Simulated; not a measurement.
PrSn3:

```
Pr Sn
1.0
     4.71600    0.00000    0.00000
     0.00000    4.71600    0.00000
     0.00000    0.00000    4.71600
Pr Sn
1 3
Direct
  0.00000 0.00000 0.00000
  0.50000 0.50000 0.00000
  0.50000 0.00000 0.50000
  0.00000 0.50000 0.50000
```

Alike in all runs: program unnamed; functional PBE; potentials or basis built-in PAW; cutoff 420 eV (not typed: the program's choice for these potentials); k mesh 6 × 6 × 6; occupations fermi-dirac, width 0.05 eV.

The same cell was started in several ways:

```tsv
start	free energy over the lowest (meV/atom)	net moment (μB)	site or absolute moments (μB)	gap
collinear spin, ferromagnetic start of up to 2 μB	0.0	2.21	Pr +2.14; Sn -0.00	none (metal or under the smearing width)
no spin polarisation	128.3	-	-	none (metal or under the smearing width)
collinear spin, random start of up to 0.02 μB	0.0	2.21	Pr +2.14; Sn -0.00	none (metal or under the smearing width)
```

Allowing spin polarisation gains 128 meV/atom. A still lower state may exist.

Caveats: without U or exact exchange the f levels are misplaced, which can close gaps and shift moments and volumes; the magnetic or orbital state may not be the lowest (some runs); spin-orbit coupling is left out, which moves the levels of the heavy elements (some runs).

Cost: 3 timed runs behind this (PBE single point; inputs of 4 atoms) took 2.1 to 26 s of wall time each, on 2 threads of Arm Neoverse V2. Launch command: `dft run input.yaml --threads 2 --pin off --max-ram 5632MiB --backend cpu --events-out ev --progress --plain --runs-dir out`. The hosts were shared with other jobs. The program was a development build.
